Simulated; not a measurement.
# TePtSe (P3m1): notebook

One crystal, TePtSe, is run at these levels: LDA, r2SCAN; tasks: band structure, single point, equation of state.

Everything below comes from runs of the program. Logs are shortened: lines on timing, memory, paths and dates and some standing lists are left out, and cuts for length are marked.

**1. Starting point**

Symmetry: P3m1, No. 156, trigonal system. The conventional cell has a = 3.908 Å, b = 3.908 Å, c = 5.342 Å, α = 90.00°, β = 90.00°, γ = 120.00°. Around Pt (site symmetry 3m) lie 3 Se at 2.59 Å and 3 Te at 2.65 Å. Around Te (site symmetry 3m) lie 3 Pt at 2.65 Å. Se (site symmetry 3m) is surrounded by 3 Pt at 2.59 Å.

The cell comes from a database or a generator and needn't be the stable form of this composition.

**2. Band structure, LDA**

The input, input.yaml:

```yaml
crystal:
  lattice:
    - [3.9076674072, 0.0, 0.0]
    - [-1.9538337036, 3.3841392442, 0.0]
    - [0.0, 0.0, 5.34241448]
  atoms:
    - { symbol: Pt, position: [0.3333333333, 0.6666666667, 0.99248566] }
    - { symbol: Te, position: [0.0, 0.0, 0.25261467] }
    - { symbol: Se, position: [0.6666666667, 0.3333333333, 0.75489867] }
hamiltonian:
  xc: lda
  pseudopotentials: { kind: paw }
kpoints:
  mp_grid: { grid: [8, 8, 5] }
  band_path:
    path:
      - [[0.0, 0.0, 0.0], [0.5, 0.0, 0.0], [0.3333333333, 0.3333333333, 0.0], [0.0, 0.0, 0.0], [0.0, 0.0, 0.5], [0.5, 0.0, 0.5], [0.3333333333, 0.3333333333, 0.5], [0.0, 0.0, 0.5]]
      - [[0.5, 0.0, 0.5], [0.5, 0.0, 0.0]]
      - [[0.3333333333, 0.3333333333, 0.0], [0.3333333333, 0.3333333333, 0.5]]
    npoints: 14
scf:
  occupations: { method: fermi_dirac, width: 0.05 }
  n_extra_bands: 7
output:
  forces: true
  stress: true
  eigenvalues: true
  fatbands: true
```

Potentials or basis: built-in PAW.

Started as:

```
dft run input.yaml --threads 2 --pin off --max-ram 5632MiB --backend cpu --events-out ev --progress --plain --runs-dir out
```

Output:

```text
Warning: RAYON_NUM_THREADS=2 ignored (pool sized by the plan → 2); use --threads N
scf.n_extra_bands = 7 over 25 filled bands (N_el = 50.0): the run solves 32 bands
Engine: dft, x86_64-unknown-linux-gnu
Pseudopotentials: kind: paw
Pseudopotential: Pt, paw, valence charge 18, recommended cutoff 420 eV (normal), Pt.paw
Pseudopotential: Te, paw, valence charge 16, recommended cutoff 420 eV (normal), Te.paw
Pseudopotential: Se, paw, valence charge 16, recommended cutoff 420 eV (normal), Se.paw
Functional definition: SPW92
  exchange = slater_x
  correlation = pw_c
Crystal: 3 atoms, lattice volume = 70.649 Å³
Basis set: ecut = 420 eV, 1397 PW (Γ)
Bands: 32, of which v1, the nominal top of the filled ones, is band 25 counted from 1 (24 counted from 0)
Symmetry: 6 space group operations
Space group: P3m1 (ITA 156), of the structure as read, at distance tolerance 4.1e-5 Å
k-points: 40 of 320 (time reversal used)
Non-local potential: Pt, projectors of the file, l = 0: 3, l = 1: 2, l = 2: 2, l = 3: 1
Non-local potential: Te, projectors of the file, l = 0: 2, l = 1: 2, l = 2: 2, l = 3: 2
Non-local potential: Se, projectors of the file, l = 0: 2, l = 1: 2, l = 2: 3, l = 3: 1
PAW form: soft (Blöchl's): semilocal exchange-correlation on the pseudo side does not see the compensation charge
PAW frozen core: Pt, regenerated for the run's functional, and the local potential with it (the file was generated under x = pbe(κ = 0.804, μ = 0.2195149727645171), c = pbe(β = 0.06672455060314922))
PAW frozen core: Te, regenerated for the run's functional, and the local potential with it (the file was generated under x = pbe(κ = 0.804, μ = 0.2195149727645171), c = pbe(β = 0.06672455060314922))
PAW frozen core: Se, regenerated for the run's functional, and the local potential with it (the file was generated under x = pbe(κ = 0.804, μ = 0.2195149727645171), c = pbe(β = 0.06672455060314922))
PAW one-centre angular grid: Pt, 590 points (default); XC on 64 Gauss nodes
PAW one-centre angular grid: Te, 590 points (default); XC on 64 Gauss nodes
PAW one-centre angular grid: Se, 590 points (default); XC on 64 Gauss nodes
Initial density: superposition of atomic densities (neutral atoms: chi_scale 0, normalization atom), corrected by the library's trained network
Initial wavefunctions: pseudopotential atomic-orbital guess
Functional: x = slater, c = lda
SCF iter   1: F=—  HF=-24456.582273 eV  |F-HF|=—  |Δ(HF+E_count)|=         —  Δρ=5.32e-3  dr2=1.06e-2  ethr=1.77e-3  ⟨swp⟩=6.5  Hψ=5628  notcnv=0  defer=7
preconditioner: auto → LDOS  [metal: Δε(μ)=0.095 eV  Ē_g=10.509 eV  σ=0.050 eV  W_gap=0.41  n_scr=22 (ndim 8)  ℏωp=20.7 eV  f_vac=0.031  D(μ)=0.85/eV (n_scr^D=2)  β→1.0]
SCF iter   2: F=—  HF=-24456.580664 eV  |F-HF|=—  |Δ(HF+E_count)|=   1.61e-3  Δρ=2.23e-3  dr2=5.18e-3  ethr=2.13e-5  ⟨swp⟩=2.0  Hψ=2668  notcnv=0  defer=52
SCF iter   3: F=—  HF=-24456.578913 eV  |F-HF|=—  |Δ(HF+E_count)|=   1.75e-3  Δρ=7.34e-4  dr2=6.81e-4  ethr=1.04e-5  ⟨swp⟩=2.2  Hψ=2228  notcnv=0  defer=52
SCF iter   4: F=—  HF=-24456.578684 eV  |F-HF|=—  |Δ(HF+E_count)|=   2.29e-4  Δρ=1.19e-4  dr2=9.48e-6  ethr=1.36e-6  ⟨swp⟩=2.0  Hψ=1866  notcnv=0  defer=52
SCF iter   5: F=—  HF=-24456.578677 eV  |F-HF|=—  |Δ(HF+E_count)|=   7.36e-6  Δρ=2.58e-5  dr2=3.95e-7  ethr=1.90e-8  ⟨swp⟩=2.1  Hψ=1947  notcnv=0  defer=52
SCF iter   6: F=-24456.578677 eV  HF=-24456.578677 eV  |F-HF|=2.35e-8  |Δ(HF+E_count)|=   3.19e-9  Δρ=6.15e-6  dr2=3.64e-8  ethr=2.00e-10  ⟨swp⟩=9.8  Hψ=6555  notcnv=0
SCF 1 converged in 6 iterations: F = -24456.578677 eV  dr2 = 3.64e-8
NSCF: frozen V_eff on 129 k-points
SCF converged after 6 iterations
Free energy (F): -24456.578677 eV
Harris-Foulkes:  -24456.578677 eV  (|F-HF|=2.35e-8)
Internal energy: -24456.571428 eV  (E = F + TS)
E sigma→0 (E₀):  -24456.575052 eV
Entropy (-TS):   -0.007249 eV (-2.416 meV/atom)
Fermi energy:    12.235393 eV
--- Per-component energies (eV) ---
  E_band       = -886.090302
  E_kinetic    = 938.682369
  E_local      = -5940.699816  (includes V_loc(G=0)·N_el)
  E_nonlocal   = -686.452802
  E_hartree    = 2887.403516
  E_xc         = -487.896484
  E_vxc        = -506.202070  (∫ρ·V_xc dr)
  E_paw        = -15515.755449  (= ΣΔE_a)
  E_vpaw       = -466.224026  (= ΣTr[D̂ρ^β])
  E_aug_tail   = -0.000620  (compensation charges beyond the density's cutoff)
  E_ewald      = -5655.212035
  E_core_change = 3.359893  (= ΣΔE_core)
  E_smearing   = -0.007249  (= −TS)
  E_closure    = -0.000000  (closes the sum)
  Σ components = -24456.578677   (vs F -24456.578677, Δ=0.00e0)
--- Forces (eV/Å), atoms counted from 1 ---
  atom   1  Pt    -0.00000000     0.00000000    -0.07025676
  atom   2  Te    -0.00000000    -0.00000000    -0.16191417
  atom   3  Se     0.00000000     0.00000000     0.23223529
  max |Σ_I F_I| component: 6.44e-5 eV/Å
--- Stress (GPa, compression-positive) ---
       -4.352374       0.000000       0.000000
       -0.000000      -4.352374      -0.000000
       -0.000000      -0.000000      -4.935242
  P = ⅓ Tr σ = -4.5467 GPa (-45.467 kbar)
--- Band table (eV; the first three rows and the last of 40) ---
  k-point 0: bands = ["-87.0488", "-41.1911", "-41.1911", "-41.1185", "-36.2051", "-36.2051", "-36.2046", "-36.2012", "-36.2012", "-25.2074", "-25.2074", "-25.1902", "-25.1902", "-25.1838", "-2.3980", "0.4826", "5.6359", "6.4540", "6.4540", "8.5471", "8.5471", "9.7033", "11.5204", "11.5204", "12.9497", "13.6881", "13.6881", "15.2244", "16.5290", "18.8476", "18.8476", "21.9610"]
  k-point 1: bands = ["-87.0488", "-41.1911", "-41.1911", "-41.1185", "-36.2051", "-36.2051", "-36.2046", "-36.2012", "-36.2012", "-25.2074", "-25.2074", "-25.1902", "-25.1902", "-25.1838", "-2.2795", "0.1647", "6.1423", "6.4714", "6.4714", "8.5393", "8.5393", "9.6968", "11.3624", "11.3624", "12.0594", "13.9535", "13.9535", "15.7097", "17.1125", "18.6825", "18.6825", "21.5178"]
  k-point 2: bands = ["-87.0488", "-41.1911", "-41.1911", "-41.1185", "-36.2051", "-36.2051", "-36.2046", "-36.2012", "-36.2012", "-25.2074", "-25.2074", "-25.1902", "-25.1902", "-25.1838", "-2.0255", "-0.3634", "6.5000", "6.5000", "7.1138", "8.5277", "8.5277", "9.6172", "10.8471", "11.1447", "11.1447", "14.3839", "14.3839", "16.4639", "17.9628", "18.3498", "18.3498", "20.3640"]
  k-point 39: bands = ["-87.0487", "-41.1953", "-41.1940", "-41.1181", "-36.2054", "-36.2050", "-36.2045", "-36.2012", "-36.2010", "-25.2058", "-25.2041", "-25.1910", "-25.1900", "-25.1807", "-1.0931", "0.4788", "5.8321", "6.4278", "6.8715", "7.8154", "8.1272", "8.6806", "8.9573", "9.7818", "10.0470", "13.4957", "14.2526", "17.2000", "18.7690", "19.1859", "19.8641", "20.9056"]
```

Run time: 11 s. Hardware: 2 threads of Intel Xeon Platinum 8375C at 2.90GHz (Ice Lake), shared host; peak memory 0.49 GiB.

What came out:

```yaml
Free_energy: -24456.5787 eV
Pressure: -4.5 GPa
Largest_force: 0.232 eV/Å
Band_gap_on_the_k_mesh: none (metal or under the smearing width)
```

Forces in eV/Å, atoms in the order of the input:
```
Pt   0.000  0.000 -0.070
Te   0.000  0.000 -0.162
Se   0.000  0.000  0.232
```

Levels at the corners of the path, in eV from the Fermi level:
```csv
point,band 21,band 22,band 23,band 24,band 25,band 26,band 27,band 28,band 29,band 30
Γ,-3.69,-2.53,-0.71,-0.71,0.71,1.45,1.45,2.99,4.29,6.61
M,-3.42,-3.33,-3.16,-3.11,-2.82,0.43,2.24,4.08,5.42,6.19
K,-4.23,-3.54,-2.35,-1.75,-1.74,-0.40,0.17,3.28,7.02,8.07
Γ,-3.69,-2.53,-0.71,-0.71,0.71,1.45,1.45,2.99,4.29,6.61
A,-3.71,-2.67,-1.59,-1.12,-1.12,2.23,2.23,4.40,5.87,6.05
L,-3.31,-3.31,-3.08,-2.47,-1.11,0.90,1.33,3.85,4.46,6.54
H,-4.09,-3.88,-3.35,-2.47,-2.37,1.60,2.23,5.53,6.19,7.16
A,-3.71,-2.67,-1.59,-1.12,-1.12,2.23,2.23,4.40,5.87,6.05
L,-3.31,-3.31,-3.08,-2.47,-1.11,0.90,1.33,3.85,4.46,6.54
M,-3.42,-3.33,-3.16,-3.11,-2.82,0.43,2.24,4.08,5.42,6.19
K,-4.23,-3.54,-2.35,-1.75,-1.74,-0.40,0.17,3.28,7.02,8.07
H,-4.09,-3.88,-3.35,-2.47,-2.37,1.60,2.23,5.53,6.19,7.16
```

Caveat: spin-orbit coupling is left out, which moves the levels of the heavy elements; the PAW data sets come from PBE, with cores solved anew for the run's functional, which leaves a small shift of forces and pressure.

**3. Single point, LDA, 22.14 Å³/atom (volume scaled by 0.94)**

The input, input.yaml:

```yaml
crystal:
  lattice:
    - [3.8278967096, 0.0, 0.0]
    - [-1.9139483548, 3.3150557936, 0.0]
    - [0.0, 0.0, 5.2333550116]
  atoms:
    - { symbol: Pt, position: [0.3333333333, 0.6666666667, 0.99248566] }
    - { symbol: Te, position: [0.0, 0.0, 0.25261467] }
    - { symbol: Se, position: [0.6666666667, 0.3333333333, 0.75489867] }
hamiltonian:
  xc: lda
  pseudopotentials: { kind: paw }
kpoints:
  mp_grid: { grid: [8, 8, 5] }
scf:
  occupations: { method: fermi_dirac, width: 0.05 }
output:
  forces: true
  stress: true
  eigenvalues: true
```

Potentials or basis: built-in PAW.

Started as:

```
dft run input.yaml --threads 2 --pin off --max-ram 5632MiB --backend cpu --events-out ev --progress --plain --runs-dir out
```

Output:

```text
Warning: RAYON_NUM_THREADS=2 ignored (pool sized by the plan → 2); use --threads N
[... 8 set-up lines as earlier in the session ...]
Crystal: 3 atoms, lattice volume = 66.410 Å³
Basis set: ecut = 420 eV, 1289 PW (Γ)
Bands: 30, of which v1, the nominal top of the filled ones, is band 25 counted from 1 (24 counted from 0)
[... 1 set-up line as earlier in the session ...]
Space group: P3m1 (ITA 156), of the structure as read, at distance tolerance 4.0e-5 Å
k-points: 40 of 320 (time reversal used)
[... 13 set-up lines as earlier in the session ...]
SCF iter   1: F=—  HF=-24456.614155 eV  |F-HF|=—  |Δ(HF+E_count)|=         —  Δρ=5.62e-3  dr2=1.15e-2  ethr=1.77e-3  ⟨swp⟩=6.4  Hψ=5161  notcnv=0
preconditioner: auto → LDOS  [metal: Δε(μ)=0.080 eV  Ē_g=9.662 eV  σ=0.050 eV  W_gap=0.34  n_scr=22 (ndim 8)  ℏωp=21.4 eV  f_vac=0.023  D(μ)=0.87/eV (n_scr^D=2)  β→1.0]
SCF iter   2: F=—  HF=-24456.612441 eV  |F-HF|=—  |Δ(HF+E_count)|=   1.71e-3  Δρ=2.42e-3  dr2=5.96e-3  ethr=2.31e-5  ⟨swp⟩=2.0  Hψ=2556  notcnv=0  defer=5
SCF iter   3: F=—  HF=-24456.610441 eV  |F-HF|=—  |Δ(HF+E_count)|=   2.00e-3  Δρ=7.75e-4  dr2=7.15e-4  ethr=1.19e-5  ⟨swp⟩=2.0  Hψ=2023  notcnv=0  defer=5
SCF iter   4: F=—  HF=-24456.610203 eV  |F-HF|=—  |Δ(HF+E_count)|=   2.37e-4  Δρ=1.21e-4  dr2=9.54e-6  ethr=1.43e-6  ⟨swp⟩=2.0  Hψ=1834  notcnv=0  defer=5
SCF iter   5: F=—  HF=-24456.610194 eV  |F-HF|=—  |Δ(HF+E_count)|=   9.06e-6  Δρ=2.76e-5  dr2=4.07e-7  ethr=1.91e-8  ⟨swp⟩=2.0  Hψ=1865  notcnv=0  defer=5
SCF iter   6: F=-24456.610194 eV  HF=-24456.610194 eV  |F-HF|=3.11e-8  |Δ(HF+E_count)|=   6.00e-9  Δρ=7.24e-6  dr2=4.74e-8  ethr=2.00e-10  ⟨swp⟩=7.2  Hψ=5771  notcnv=0
SCF 1 converged in 6 iterations: F = -24456.610194 eV  dr2 = 4.74e-8
SCF converged after 6 iterations
Free energy (F): -24456.610194 eV
Harris-Foulkes:  -24456.610194 eV  (|F-HF|=3.11e-8)
Internal energy: -24456.602828 eV  (E = F + TS)
E sigma→0 (E₀):  -24456.606511 eV
Entropy (-TS):   -0.007366 eV (-2.455 meV/atom)
Fermi energy:    13.494089 eV
--- Per-component energies (eV) ---
  E_band       = -835.923196
  E_kinetic    = 943.246162
  E_local      = -5758.100692  (includes V_loc(G=0)·N_el)
  E_nonlocal   = -686.451520
  E_hartree    = 2820.348495
  E_xc         = -490.004225
  E_vxc        = -508.936898  (∫ρ·V_xc dr)
  E_paw        = -15515.937591  (= ΣΔE_a)
  E_vpaw       = -466.374321  (= ΣTr[D̂ρ^β])
  E_aug_tail   = -0.000640  (compensation charges beyond the density's cutoff)
  E_ewald      = -5773.062710
  E_core_change = 3.359893  (= ΣΔE_core)
  E_smearing   = -0.007366  (= −TS)
  E_closure    = -0.000000  (closes the sum)
  Σ components = -24456.610194   (vs F -24456.610194, Δ=0.00e0)
--- Forces (eV/Å), atoms counted from 1 ---
  atom   1  Pt    -0.00000000    -0.00000000    -0.27102125
  atom   2  Te     0.00000000     0.00000000     0.66042723
  atom   3  Se    -0.00000000    -0.00000000    -0.38934618
  max |Σ_I F_I| component: 5.98e-5 eV/Å
--- Stress (GPa, compression-positive) ---
        3.626704       0.000000       0.000000
        0.000000       3.626704       0.000000
        0.000000       0.000000       0.556820
  P = ⅓ Tr σ = 2.6034 GPa (26.034 kbar)
--- Band table (eV; the first three rows and the last of 40) ---
  k-point 0: bands = ["-86.0706", "-40.2342", "-40.2342", "-40.1582", "-35.0995", "-35.0995", "-35.0979", "-35.0953", "-35.0953", "-24.0881", "-24.0881", "-24.0664", "-24.0664", "-24.0582", "-1.6934", "1.5205", "6.3524", "7.2013", "7.2013", "9.4221", "9.4221", "10.7352", "12.7107", "12.7107", "14.2397", "15.0402", "15.0402", "16.4356", "18.1499", "20.0846"]
  k-point 1: bands = ["-86.0706", "-40.2342", "-40.2342", "-40.1582", "-35.0995", "-35.0995", "-35.0979", "-35.0953", "-35.0953", "-24.0881", "-24.0881", "-24.0664", "-24.0664", "-24.0582", "-1.5619", "1.1364", "6.9254", "7.2196", "7.2196", "9.4130", "9.4130", "10.7308", "12.5398", "12.5398", "13.3569", "15.3358", "15.3358", "16.8611", "18.7889", "19.9311"]
  k-point 2: bands = ["-86.0706", "-40.2342", "-40.2342", "-40.1582", "-35.0995", "-35.0995", "-35.0979", "-35.0953", "-35.0953", "-24.0881", "-24.0881", "-24.0665", "-24.0665", "-24.0582", "-1.2766", "0.5165", "7.2498", "7.2498", "7.9773", "9.3994", "9.3994", "10.6586", "12.1227", "12.3046", "12.3046", "15.8266", "15.8266", "17.6421", "19.5859", "19.5859"]
  k-point 39: bands = ["-86.0705", "-40.2400", "-40.2382", "-40.1577", "-35.0999", "-35.0994", "-35.0978", "-35.0953", "-35.0951", "-24.0862", "-24.0839", "-24.0674", "-24.0659", "-24.0541", "-0.1693", "1.4261", "6.5725", "7.1693", "7.6691", "8.7082", "9.0755", "9.5988", "9.8807", "10.8002", "11.0933", "14.8146", "15.6725", "18.6465", "20.1432", "20.5124"]
```

Run time: 3.1 s. Hardware: 2 threads of Intel Xeon Platinum 8375C at 2.90GHz (Ice Lake), shared host; peak memory 0.43 GiB.

Results:

```
Free energy            : -24456.6102 eV
Pressure               : 2.6 GPa
Largest force          : 0.660 eV/Å
Band gap on the k mesh : none (metal or under the smearing width)
```

Caveat: the PAW data sets come from PBE, with cores solved anew for the run's functional, which leaves a small shift of forces and pressure.

**4. Single point, LDA, 22.61 Å³/atom (volume scaled by 0.96)**

Edit input.yaml of step 3 so:

```diff
@@ -2,5 +2,5 @@
   lattice:
-    - [3.8278967096, 0.0, 0.0]
-    - [-1.9139483548, 3.3150557936, 0.0]
-    - [0.0, 0.0, 5.2333550116]
+    - [3.8548546168, 0.0, 0.0]
+    - [-1.9274273084, 3.3384020261, 0.0]
+    - [0.0, 0.0, 5.2702108387]
   atoms:
@@ -20 +20,5 @@
   eigenvalues: true
+  write_density: true
+  write_potential: true
+  elf: true
+  volumetric_format: npy
```

Started as:

```
dft run input.yaml --threads 2 --pin off --max-ram 5632MiB --backend cpu --events-out ev --progress --plain --runs-dir out
```

Run time: 3.9 s. Hardware: 2 threads of Intel Xeon Platinum 8375C at 2.90GHz (Ice Lake), shared host; peak memory 0.44 GiB.

The run converged. Its results:

| Property | Result |
| --- | --- |
| Free energy | -24456.6211 eV |
| Pressure | -0.1 GPa |
| Largest force | 0.361 eV/Å |
| Band gap on the k mesh | none (metal or under the smearing width) |

Caveat: the PAW data sets come from PBE, with cores solved anew for the run's functional, which leaves a small shift of forces and pressure.

**5. Single point, LDA, 23.08 Å³/atom (volume scaled by 0.98)**

Edit input.yaml of step 4 so:

```diff
@@ -2,5 +2,5 @@
   lattice:
-    - [3.8548546168, 0.0, 0.0]
-    - [-1.9274273084, 3.3384020261, 0.0]
-    - [0.0, 0.0, 5.2702108387]
+    - [3.8814406612, 0.0, 0.0]
+    - [-1.9407203306, 3.3614262159, 0.0]
+    - [0.0, 0.0, 5.3065582689]
   atoms:
@@ -20,5 +20 @@
   eigenvalues: true
-  write_density: true
-  write_potential: true
-  elf: true
-  volumetric_format: npy
```

Started as:

```
dft run input.yaml --threads 2 --pin off --max-ram 5632MiB --backend cpu --events-out ev --progress --plain --runs-dir out
```

Run time: 3.1 s. Hardware: 2 threads of Intel Xeon Platinum 8375C at 2.90GHz (Ice Lake), shared host; peak memory 0.43 GiB.

Results (log left out):

- Free energy: -24456.6097 eV
- Pressure: -2.5 GPa
- Largest force: 0.131 eV/Å
- Band gap on the k mesh: none (metal or under the smearing width)

Caveat: the PAW data sets come from PBE, with cores solved anew for the run's functional, which leaves a small shift of forces and pressure.

**6. Single point, LDA, 23.55 Å³/atom**

Edit input.yaml of step 5 so:

```diff
@@ -2,5 +2,5 @@
   lattice:
-    - [3.8814406612, 0.0, 0.0]
-    - [-1.9407203306, 3.3614262159, 0.0]
-    - [0.0, 0.0, 5.3065582689]
+    - [3.9076674072, 0.0, 0.0]
+    - [-1.9538337036, 3.3841392442, 0.0]
+    - [0.0, 0.0, 5.34241448]
   atoms:
```

Potentials or basis: built-in PAW.

Started as:

```
dft run input.yaml --threads 2 --pin off --max-ram 5632MiB --backend cpu --events-out ev --progress --plain --runs-dir out
```

Run time: 3.3 s. Hardware: 2 threads of Intel Xeon Platinum 8375C at 2.90GHz (Ice Lake), shared host; peak memory 0.42 GiB.

Results (log left out):

| Quantity | Value |
| --- | --- |
| Free energy | -24456.5787 eV |
| Pressure | -4.5 GPa |
| Largest force | 0.232 eV/Å |
| Band gap on the k mesh | none (metal or under the smearing width) |

Caveat: the PAW data sets come from PBE, with cores solved anew for the run's functional, which leaves a small shift of forces and pressure.

**7. Single point, LDA, 24.02 Å³/atom (volume scaled by 1.02)**

Edit input.yaml of step 6 so:

```diff
@@ -2,5 +2,5 @@
   lattice:
-    - [3.9076674072, 0.0, 0.0]
-    - [-1.9538337036, 3.3841392442, 0.0]
-    - [0.0, 0.0, 5.34241448]
+    - [3.9335467535, 0.0, 0.0]
+    - [-1.9667733767, 3.4065514155, 0.0]
+    - [0.0, 0.0, 5.3777957395]
   atoms:
```

Started as:

```
dft run input.yaml --threads 2 --pin off --max-ram 5632MiB --backend cpu --events-out ev --progress --plain --runs-dir out
```

Wall time 3.1 s (2 threads of Intel Xeon Platinum 8375C at 2.90GHz (Ice Lake), shared host); peak memory 0.43 GiB.

Results (log left out):

* Free energy: -24456.5302 eV
* Pressure: -6.4 GPa
* Largest force: 0.405 eV/Å
* Band gap on the k mesh: none (metal or under the smearing width)

Caveat: the PAW data sets come from PBE, with cores solved anew for the run's functional, which leaves a small shift of forces and pressure.

**8. Single point, LDA, 24.49 Å³/atom (volume scaled by 1.04)**

Edit input.yaml of step 7 so:

```diff
@@ -2,5 +2,5 @@
   lattice:
-    - [3.9335467535, 0.0, 0.0]
-    - [-1.9667733767, 3.4065514155, 0.0]
-    - [0.0, 0.0, 5.3777957395]
+    - [3.9590899806, 0.0, 0.0]
+    - [-1.9795449903, 3.4286724991, 0.0]
+    - [0.0, 0.0, 5.4127174695]
   atoms:
@@ -20 +20,5 @@
   eigenvalues: true
+  write_density: true
+  write_potential: true
+  elf: true
+  volumetric_format: npy
```

Started as:

```
dft run input.yaml --threads 2 --pin off --max-ram 5632MiB --backend cpu --events-out ev --progress --plain --runs-dir out
```

Wall time 4 s (2 threads of Intel Xeon Platinum 8375C at 2.90GHz (Ice Lake), shared host); peak memory 0.44 GiB.

The run converged. Its results:

```
Free energy            : -24456.4665 eV
Pressure               : -8.0 GPa
Largest force          : 0.597 eV/Å
Band gap on the k mesh : none (metal or under the smearing width)
```

Caveat: the PAW data sets come from PBE, with cores solved anew for the run's functional, which leaves a small shift of forces and pressure.

[end of part 1 of 2]
